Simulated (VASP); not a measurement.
The system is LiPd.

```
CELL_PARAMETERS angstrom
2.76730 0.00000 0.00000
-1.38365 2.39655 0.00000
0.00000 0.00000 4.13060
ATOMIC_POSITIONS crystal
Pd 0.33333 0.66667 0.50000
Li 0.00000 0.00000 0.00000
```

- Program: VASP 6.6.1
- Task: single point
- Functional: PBE
- Potentials or basis: VASP PAW PBE potentials, release 64 (Pd, Li_sv)
- Cutoff: 520 eV
- k mesh: 11 × 11 × 7
- Occupations: fermi-dirac, width 0.05 eV
- Spin: no spin polarisation

On this cell: largest force under 0.003 eV/Å; band gap on the k mesh none (metal or under the smearing width).

The same run follows on a disturbed copy (atoms moved at random, drawn with an rms of 0.05 Å):

```xyz
2
Lattice="2.7673 0.0000 0.0000 -1.3837 2.3966 0.0000 0.0000 0.0000 4.1306" Properties=species:S:1:pos:R:3 pbc="T T T"
Pd   -0.0531    1.5993    2.0246
Li    0.0190   -0.0150    0.0491
```

Task: What does the disturbed cell give?

Result: The energy (extrapolated to zero smearing) moves by +9.6 meV/atom; largest force 0.377 eV/Å; band gap on the k mesh none (metal or under the smearing width).

Forces on the atoms (eV/Å):
```
Pd   0.072 -0.022  0.370
Li  -0.072  0.022 -0.370
```

Time and hardware: of two timed runs behind this (PBE single point; inputs of 2 atoms), the shorter took 16 s of wall time and the longer 92 s, on one MPI rank of AMD EPYC 9R45 (Zen 5). Launch command: `mpirun -np 1 vasp_std > vasp.out`. The hosts were shared with other jobs, which can slow a run.
